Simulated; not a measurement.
**BaZnSO: consecutive steps of a trajectory**

Method: DFT PBEsol, scalar-relativistic, plane waves, PAW. Cutoff 420 eV, shifted (0.5, 0.5, 0.5 steps) 2×2×2 k-points, Fermi–Dirac smearing of 0.02 eV. The mesh is coarse. No spin polarisation.

16 atoms, starting at 1.00 times the perfect crystal's volume (space group Cmcm, the cell as given, not relaxed at this level); constant energy, velocities drawn at 200 K, fixed cell; 32 steps of 2 fs. The run is short and not equilibrated.

Positions in Å, velocities in 0.01 Å/fs, forces in eV/Å; dE is the potential energy from the first frame shown.

```xyz
16
Lattice="-1.9809 -6.4271 0.0000 3.9619 0.0000 -6.1175 3.9619 0.0000 6.1175" Properties=species:S:1:pos:R:3:v100:R:3:forces:R:3 pbc="T T T" time_fs=22.00 dE_eV=0.0000 T_K=119
Ba    1.9553   -1.3698    1.5056   -0.1054    0.0835   -0.0990    0.2093    0.0182    0.1694
Ba    5.9199   -1.4391    1.5394   -0.1101   -0.2188    0.0483   -0.0928    0.2560    0.0520
Ba    4.0137   -5.0423   -1.5288    0.2246   -0.0136    0.0023   -0.2065    0.0049   -0.0106
Ba   -0.0016   -5.0426   -1.5532   -0.0023   -0.0154   -0.1029    0.0808    0.0147    0.0961
Zn    1.9796   -5.1117    1.5511   -0.0082    0.2409    0.0844   -0.0115   -0.3122   -0.0980
Zn    1.9690   -5.1906   -4.5980   -0.0122   -0.0824   -0.0085    0.3605    0.0560    0.2317
Zn    3.9220   -1.1720   -1.5164   -0.1615    0.2989    0.0991    0.1671   -0.6964    0.2531
Zn    3.9522   -1.2663    4.6145   -0.0534   -0.0294    0.0938   -0.0731    0.0711   -0.2164
S     0.0133   -3.8933    1.5362    0.0228    0.0987    0.0480   -0.1323   -0.3209    0.0621
S     4.0037   -4.0026    1.5019    0.1350   -0.2218   -0.1095   -0.2561    0.4103    0.0630
S     5.9543   -2.5251   -1.4837   -0.0090   -0.0221    0.1781   -0.2445    0.4471   -0.1329
S     1.9288   -2.4956   -1.5075   -0.1037    0.0256    0.0952    0.5576    0.0991   -0.0307
O     0.0857   -0.0046    0.0252    0.3450   -0.1282   -0.0777   -0.1002   -0.1255   -0.2888
O     4.0003    0.0494    0.0196    0.1265    0.1247   -0.0419   -0.1024   -0.1422   -0.1871
O     3.9890   -0.0083   -3.0366    0.1404    0.1459   -0.1509    0.0306    0.2645   -0.3836
O     4.0252   -0.0345    3.0064    0.1992   -0.2415    0.0471   -0.1866   -0.0445    0.4209
16
Lattice="-1.9809 -6.4271 0.0000 3.9619 0.0000 -6.1175 3.9619 0.0000 6.1175" Properties=species:S:1:pos:R:3:v100:R:3:forces:R:3 pbc="T T T" time_fs=24.00 dE_eV=0.0121 T_K=113
Ba    1.9532   -1.3681    1.5036   -0.1023    0.0837   -0.0966    0.2220    0.0144    0.1818
Ba    5.9177   -1.4434    1.5404   -0.1114   -0.2151    0.0491   -0.0942    0.2716    0.0553
Ba    4.0182   -5.0425   -1.5287    0.2216   -0.0135    0.0021   -0.2222    0.0063   -0.0126
Ba   -0.0016   -5.0429   -1.5552   -0.0011   -0.0152   -0.1015    0.0840    0.0227    0.1017
Zn    1.9794   -5.1070    1.5527   -0.0085    0.2308    0.0815   -0.0088   -0.3675   -0.0966
Zn    1.9688   -5.1923   -4.5981   -0.0013   -0.0808   -0.0021    0.3780    0.0502    0.2074
Zn    3.9188   -1.1663   -1.5143   -0.1564    0.2781    0.1060    0.1787   -0.7158    0.2167
Zn    3.9511   -1.2669    4.6163   -0.0555   -0.0275    0.0872   -0.0732    0.0527   -0.2287
S     0.0136   -3.8915    1.5372    0.0149    0.0792    0.0517   -0.1299   -0.3301    0.0608
S     4.0063   -4.0068    1.4998    0.1189   -0.1964   -0.1057   -0.2780    0.4356    0.0658
S     5.9540   -2.5253   -1.4802   -0.0240    0.0050    0.1698   -0.2548    0.4522   -0.1445
S     1.9271   -2.4950   -1.5056   -0.0693    0.0313    0.0931    0.5853    0.0911   -0.0378
O     0.0924   -0.0073    0.0233    0.3323   -0.1410   -0.1104   -0.1097   -0.0870   -0.2534
O     4.0027    0.0517    0.0185    0.1138    0.1089   -0.0628   -0.1086   -0.1210   -0.1589
O     3.9918   -0.0051   -3.0401    0.1439    0.1750   -0.1940    0.0285    0.2190   -0.3301
O     4.0289   -0.0394    3.0078    0.1761   -0.2438    0.0949   -0.1969    0.0054    0.3731
16
Lattice="-1.9809 -6.4271 0.0000 3.9619 0.0000 -6.1175 3.9619 0.0000 6.1175" Properties=species:S:1:pos:R:3:v100:R:3:forces:R:3 pbc="T T T" time_fs=26.00 dE_eV=0.0232 T_K=107
Ba    1.9512   -1.3664    1.5017   -0.0991    0.0839   -0.0939    0.2332    0.0107    0.1935
Ba    5.9155   -1.4477    1.5413   -0.1127   -0.2111    0.0499   -0.0944    0.2869    0.0586
Ba    4.0226   -5.0428   -1.5287    0.2184   -0.0134    0.0019   -0.2371    0.0070   -0.0147
Ba   -0.0016   -5.0432   -1.5573    0.0001   -0.0148   -0.1001    0.0866    0.0309    0.1068
Zn    1.9793   -5.1025    1.5543   -0.0087    0.2192    0.0787   -0.0054   -0.4226   -0.0952
Zn    1.9689   -5.1939   -4.5980    0.0101   -0.0794    0.0036    0.3911    0.0459    0.1760
Zn    3.9158   -1.1609   -1.5121   -0.1509    0.2568    0.1118    0.1904   -0.7288    0.1706
Zn    3.9500   -1.2674    4.6180   -0.0577   -0.0263    0.0803   -0.0716    0.0304   -0.2401
S     0.0138   -3.8901    1.5382    0.0073    0.0591    0.0552   -0.1257   -0.3367    0.0581
S     4.0085   -4.0104    1.4977    0.1016   -0.1695   -0.1016   -0.2972    0.4562    0.0683
S     5.9534   -2.5249   -1.4769   -0.0396    0.0322    0.1607   -0.2631    0.4531   -0.1557
S     1.9260   -2.4943   -1.5037   -0.0334    0.0366    0.0906    0.6067    0.0826   -0.0455
O     0.0990   -0.0102    0.0207    0.3185   -0.1488   -0.1384   -0.1192   -0.0422   -0.2099
O     4.0048    0.0538    0.0171    0.1004    0.0958   -0.0799   -0.1140   -0.0956   -0.1251
O     3.9947   -0.0013   -3.0444    0.1472    0.1981   -0.2297    0.0252    0.1629   -0.2621
O     4.0322   -0.0442    3.0102    0.1519   -0.2399    0.1365   -0.2053    0.0593    0.3163
16
Lattice="-1.9809 -6.4271 0.0000 3.9619 0.0000 -6.1175 3.9619 0.0000 6.1175" Properties=species:S:1:pos:R:3:v100:R:3:forces:R:3 pbc="T T T" time_fs=28.00 dE_eV=0.0336 T_K=102
Ba    1.9492   -1.3647    1.4999   -0.0958    0.0840   -0.0911    0.2431    0.0067    0.2046
Ba    5.9132   -1.4518    1.5423   -0.1140   -0.2070    0.0507   -0.0937    0.3019    0.0616
Ba    4.0269   -5.0431   -1.5287    0.2150   -0.0133    0.0017   -0.2515    0.0070   -0.0167
Ba   -0.0016   -5.0435   -1.5592    0.0013   -0.0143   -0.0985    0.0889    0.0392    0.1116
Zn    1.9791   -5.0982    1.5559   -0.0088    0.2059    0.0759   -0.0015   -0.4761   -0.0943
Zn    1.9692   -5.1954   -4.5979    0.0218   -0.0781    0.0082    0.3994    0.0444    0.1385
Zn    3.9128   -1.1560   -1.5099   -0.1451    0.2351    0.1160    0.2023   -0.7366    0.1172
Zn    3.9488   -1.2680    4.6195   -0.0598   -0.0258    0.0730   -0.0683    0.0045   -0.2506
S     0.0139   -3.8892    1.5394   -0.0001    0.0387    0.0586   -0.1201   -0.3403    0.0543
S     4.0103   -4.0136    1.4957    0.0833   -0.1416   -0.0975   -0.3132    0.4718    0.0705
S     5.9524   -2.5240   -1.4738   -0.0556    0.0594    0.1510   -0.2690    0.4502   -0.1665
S     1.9257   -2.4936   -1.5020    0.0035    0.0413    0.0876    0.6214    0.0740   -0.0536
O     0.1052   -0.0132    0.0177    0.3036   -0.1509   -0.1607   -0.1283    0.0070   -0.1604
O     4.0067    0.0556    0.0153    0.0863    0.0860   -0.0927   -0.1186   -0.0672   -0.0868
O     3.9977    0.0029   -3.0493    0.1499    0.2138   -0.2565    0.0207    0.0985   -0.1824
O     4.0350   -0.0490    3.0133    0.1267   -0.2294    0.1709   -0.2118    0.1150    0.2531
16
Lattice="-1.9809 -6.4271 0.0000 3.9619 0.0000 -6.1175 3.9619 0.0000 6.1175" Properties=species:S:1:pos:R:3:v100:R:3:forces:R:3 pbc="T T T" time_fs=30.00 dE_eV=0.0437 T_K=97
Ba    1.9473   -1.3631    1.4981   -0.0923    0.0841   -0.0882    0.2517    0.0028    0.2150
Ba    5.9109   -1.4559    1.5434   -0.1153   -0.2027    0.0516   -0.0921    0.3164    0.0645
Ba    4.0312   -5.0433   -1.5286    0.2113   -0.0133    0.0015   -0.2653    0.0062   -0.0185
Ba   -0.0016   -5.0438   -1.5612    0.0026   -0.0137   -0.0969    0.0911    0.0476    0.1161
Zn    1.9789   -5.0943    1.5574   -0.0087    0.1911    0.0731    0.0027   -0.5268   -0.0944
Zn    1.9698   -5.1970   -4.5977    0.0336   -0.0768    0.0117    0.4028    0.0465    0.0963
Zn    3.9099   -1.1515   -1.5075   -0.1390    0.2133    0.1186    0.2147   -0.7406    0.0592
Zn    3.9476   -1.2685    4.6209   -0.0617   -0.0261    0.0655   -0.0631   -0.0240   -0.2601
S     0.0138   -3.8886    1.5406   -0.0072    0.0182    0.0617   -0.1133   -0.3409    0.0493
S     4.0118   -4.0161    1.4938    0.0640   -0.1129   -0.0931   -0.3252    0.4827    0.0726
S     5.9511   -2.5225   -1.4709   -0.0719    0.0863    0.1407   -0.2723    0.4437   -0.1766
S     1.9262   -2.4927   -1.5002    0.0412    0.0455    0.0841    0.6289    0.0655   -0.0620
O     0.1111   -0.0163    0.0143    0.2876   -0.1469   -0.1768   -0.1371    0.0587   -0.1070
O     4.0083    0.0572    0.0134    0.0718    0.0797   -0.1007   -0.1223   -0.0368   -0.0459
O     4.0007    0.0073   -3.0546    0.1521    0.2215   -0.2732    0.0150    0.0285   -0.0944
O     4.0373   -0.0534    3.0170    0.1009   -0.2122    0.1973   -0.2163    0.1706    0.1859
16
Lattice="-1.9809 -6.4271 0.0000 3.9619 0.0000 -6.1175 3.9619 0.0000 6.1175" Properties=species:S:1:pos:R:3:v100:R:3:forces:R:3 pbc="T T T" time_fs=32.00 dE_eV=0.0537 T_K=92
Ba    1.9455   -1.3614    1.4964   -0.0887    0.0841   -0.0851    0.2591   -0.0014    0.2249
Ba    5.9086   -1.4599    1.5444   -0.1166   -0.1981    0.0525   -0.0896    0.3306    0.0673
Ba    4.0354   -5.0436   -1.5286    0.2075   -0.0132    0.0012   -0.2786    0.0047   -0.0200
Ba   -0.0015   -5.0441   -1.5631    0.0039   -0.0130   -0.0953    0.0932    0.0561    0.1204
Zn    1.9787   -5.0906    1.5588   -0.0086    0.1749    0.0703    0.0071   -0.5736   -0.0955
Zn    1.9706   -5.1985   -4.5975    0.0455   -0.0753    0.0139    0.4007    0.0529    0.0510
Zn    3.9072   -1.1475   -1.5051   -0.1324    0.1915    0.1195    0.2275   -0.7415   -0.0006
Zn    3.9463   -1.2690    4.6221   -0.0634   -0.0272    0.0577   -0.0560   -0.0543   -0.2685
S     0.0136   -3.8884    1.5418   -0.0138   -0.0022    0.0645   -0.1056   -0.3384    0.0433
S     4.0129   -4.0181    1.4920    0.0442   -0.0836   -0.0887   -0.3327    0.4887    0.0747
S     5.9495   -2.5205   -1.4682   -0.0883    0.1127    0.1298   -0.2727    0.4340   -0.1860
S     1.9274   -2.4917   -1.4986    0.0790    0.0492    0.0801    0.6285    0.0573   -0.0705
O     0.1167   -0.0191    0.0107    0.2706   -0.1367   -0.1864   -0.1453    0.1106   -0.0522
O     4.0096    0.0587    0.0113    0.0569    0.0771   -0.1037   -0.1252   -0.0058   -0.0038
O     4.0038    0.0117   -3.0602    0.1535    0.2205   -0.2790    0.0083   -0.0442   -0.0020
O     4.0390   -0.0575    3.0212    0.0747   -0.1884    0.2156   -0.2186    0.2242    0.1174
16
Lattice="-1.9809 -6.4271 0.0000 3.9619 0.0000 -6.1175 3.9619 0.0000 6.1175" Properties=species:S:1:pos:R:3:v100:R:3:forces:R:3 pbc="T T T" time_fs=34.00 dE_eV=0.0634 T_K=86
Ba    1.9438   -1.3597    1.4947   -0.0850    0.0841   -0.0819    0.2653   -0.0056    0.2343
Ba    5.9062   -1.4639    1.5455   -0.1178   -0.1934    0.0535   -0.0863    0.3444    0.0699
Ba    4.0395   -5.0439   -1.5286    0.2035   -0.0131    0.0009   -0.2917    0.0028   -0.0212
Ba   -0.0014   -5.0443   -1.5650    0.0052   -0.0121   -0.0936    0.0954    0.0646    0.1246
Zn    1.9786   -5.0873    1.5602   -0.0083    0.1573    0.0674    0.0114   -0.6156   -0.0977
Zn    1.9716   -5.2000   -4.5972    0.0572   -0.0736    0.0147    0.3933    0.0637    0.0044
Zn    3.9046   -1.1439   -1.5027   -0.1255    0.1696    0.1186    0.2407   -0.7399   -0.0595
Zn    3.9450   -1.2696    4.6232   -0.0650   -0.0293    0.0497   -0.0468   -0.0851   -0.2755
S     0.0133   -3.8887    1.5432   -0.0199   -0.0224    0.0669   -0.0975   -0.3326    0.0366
S     4.0136   -4.0194    1.4902    0.0241   -0.0542   -0.0841   -0.3353    0.4901    0.0770
S     5.9476   -2.5180   -1.4657   -0.1047    0.1384    0.1183   -0.2701    0.4212   -0.1945
S     1.9293   -2.4907   -1.4970    0.1166    0.0524    0.0756    0.6200    0.0495   -0.0790
O     0.1219   -0.0217    0.0069    0.2526   -0.1204   -0.1895   -0.1528    0.1606    0.0017
O     4.0106    0.0603    0.0092    0.0417    0.0783   -0.1016   -0.1273    0.0245    0.0377
O     4.0069    0.0161   -3.0658    0.1540    0.2108   -0.2736    0.0006   -0.1166    0.0911
O     4.0403   -0.0609    3.0256    0.0483   -0.1583    0.2257   -0.2187    0.2740    0.0501
```

Question: What is the next frame?

Answer:
```xyz
16
Lattice="-1.9809 -6.4271 0.0000 3.9619 0.0000 -6.1175 3.9619 0.0000 6.1175" Properties=species:S:1:pos:R:3:v100:R:3:forces:R:3 pbc="T T T" time_fs=36.00 dE_eV=0.0727 T_K=82
Ba    1.9421   -1.3580    1.4931   -0.0813    0.0840   -0.0785    0.2705   -0.0100    0.2431
Ba    5.9039   -1.4677    1.5466   -0.1190   -0.1884    0.0545   -0.0822    0.3578    0.0723
Ba    4.0435   -5.0441   -1.5286    0.1993   -0.0131    0.0006   -0.3047    0.0003   -0.0219
Ba   -0.0013   -5.0446   -1.5669    0.0065   -0.0112   -0.0918    0.0978    0.0731    0.1288
Zn    1.9784   -5.0843    1.5615   -0.0079    0.1386    0.0645    0.0156   -0.6522   -0.1010
Zn    1.9729   -5.2014   -4.5969    0.0686   -0.0715    0.0141    0.3804    0.0784   -0.0415
Zn    3.9022   -1.1407   -1.5004   -0.1182    0.1478    0.1160    0.2542   -0.7362   -0.1151
Zn    3.9437   -1.2702    4.6241   -0.0662   -0.0323    0.0415   -0.0356   -0.1151   -0.2809
S     0.0128   -3.8893    1.5445   -0.0255   -0.0422    0.0689   -0.0890   -0.3235    0.0292
S     4.0138   -4.0202    1.4886    0.0040   -0.0248   -0.0794   -0.3327    0.4871    0.0798
S     5.9454   -2.5150   -1.4634   -0.1207    0.1633    0.1064   -0.2641    0.4059   -0.2020
S     1.9320   -2.4897   -1.4956    0.1534    0.0552    0.0706    0.6030    0.0425   -0.0872
O     0.1268   -0.0239    0.0031    0.2338   -0.0982   -0.1862   -0.1596    0.2066    0.0524
O     4.0113    0.0619    0.0072    0.0262    0.0829   -0.0947   -0.1288    0.0526    0.0769
O     4.0099    0.0202   -3.0712    0.1536    0.1926   -0.2572   -0.0080   -0.1856    0.1807
O     4.0410   -0.0638    3.0302    0.0220   -0.1226    0.2279   -0.2168    0.3184   -0.0138
```

Wall-clock times with 16 atoms in the input: PBEsol single point, 3 s; PBEsol dynamics run, 57 s. They ran on 4 threads (processor not recorded). Launch command: `dft run input.yaml --threads 4 --pin off --max-ram 5120MiB --backend cpu --events-out ev --progress --plain --runs-dir out`. This isn't a like-for-like benchmark. The program was a development build.
